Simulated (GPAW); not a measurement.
CoO:

```
Co O
1.0
     0.00000    2.13150    2.13150
     2.13150    0.00000    2.13150
     2.13150    2.13150    0.00000
Co O
1 1
Direct
  0.00000 0.00000 0.00000
  0.50000 0.50000 0.50000
```

- Program: GPAW 26.7.0
- Task: relaxation of cell and atoms
- Functional: PBEsol
- Potentials or basis: PAW data sets generated in the run's folder for this functional
- Cutoff: 800 eV
- Basis: pw
- k mesh: 9 × 9 × 9
- Occupations: fermi-dirac, width 0.05 eV
- Spin: collinear spin, ferromagnetic start
- Starting moments: [2.0, 0.0] μB

At the start: pressure -10.1 GPa; volume 9.68 Å³/atom.

Question: How do energy, volume and symmetry change on relaxing?

Answer: Over 3 steps the energy falls by 18.2 meV/atom and the volume is 9.09 Å³/atom (-6.1 %); space group Fm-3m (No. 225, to 0.05 Å); moment 2.76 μB per cell.

Step by step:
| step | energy change (eV) | largest force (eV/Å) | pressure (GPa) | volume (Å³) |
| --- | --- | --- | --- | --- |
| 1 | 0.0000 | 0.0000 | -10.07 | 19.37 |
| 2 | -0.0134 | 0.0000 | -8.09 | 19.12 |
| 3 | -0.0363 | 0.0000 | 0.28 | 18.19 |

Final structure:
```xyz
2
Lattice="0.0000 2.0873 2.0873 2.0873 0.0000 2.0873 2.0873 2.0873 0.0000" Properties=species:S:1:pos:R:3 pbc="T T T"
Co    0.0000    0.0000    0.0000
O     2.0873    2.0873    2.0873
```

Caveat: each step starts from the last one's moments, so a moment once lost doesn't come back; the real-space grid changes only in steps as the cell moves; a cell with one magnetic atom can't hold antiferromagnetic order, which such compounds often take.

The PBEsol cell relaxation behind this (2 atoms in its input) took 73 s (wall time) on one thread of Arm Neoverse V1. The host was shared, so the time is rough.
